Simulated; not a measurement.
**How much do the gradients of FeSi2 depend on the method?**

Cell: an entry of the Crystallography Open Database (COD), ions relaxed with PBE at fixed cell.

```xyz
3
Lattice="2.6840 0.0000 0.0000 0.0000 2.6840 0.0000 0.0000 0.0000 5.1280" Properties=species:S:1:pos:R:3 pbc="T T T"
Fe    0.0000    0.0000    0.0000
Si    1.3420    1.3420    1.3996
Si    1.3420    1.3420    3.7284
```

Atoms are numbered from 1 in the order listed; like atoms form one site, named after its first atom.

First run. The numbers come from a DFT calculation (PBE, plane waves and PAW, scalar-relativistic, collinear spin, 420 eV cutoff, Γ-centred 17×17×9 k-points, Fermi–Dirac smearing 0.05 eV). Start moments as typed (μB): 3 on each Fe, none on the rest.

| site | atom | V_zz (10²¹ V/m²) | η |
| --- | --- | --- | --- |
| Fe | 1 | -4.11 | 0.00 |
| Si | 2 | -2.88 | 0.00 |

Second run. The same atoms and settings, except that the functional is LDA.

(1) What does the second run give?

Results:

(1) 

| site | atom | V_zz | η | change of V_zz |
| --- | --- | --- | --- | --- |
| Fe | 1 | -3.87 | 0.00 | +0.24 |
| Si | 2 | -2.88 | 0.00 | 0.00 |

The largest change of V_zz is on Fe, from -4.11 to -3.87. In per cent, |V_zz| changes by -6 on Fe, 0 on Si (all sites that start above 2).

With no gap above 0.1 eV, as in a metal, the gradients can converge slowly in k. The start moments die out, and the run ends without spin.
For the first run: With these PAW files V_zz is typically within 2 to 3 % of all-electron values, but misses above 10 % occur on Fe.
For the second run: At this cell the LDA pressure is -6 GPa, so with LDA the cell would shrink if it were relaxed. The largest force is 0.4 eV/Å, so the atoms aren't at the calculated equilibrium and relaxing them would move these values.

Time and hardware: of two timed runs behind this (inputs of 3 atoms), the shorter needed 5.4 s of wall time and the longer 14 s, on 4 threads of Intel Xeon 6975P-C (Granite Rapids). Launch command: `dft run input.yaml --threads 4 --pin off --max-ram 10240MiB --backend cpu --events-out ev --progress --plain --runs-dir out`. The hosts were shared with other jobs. The program was a development build.
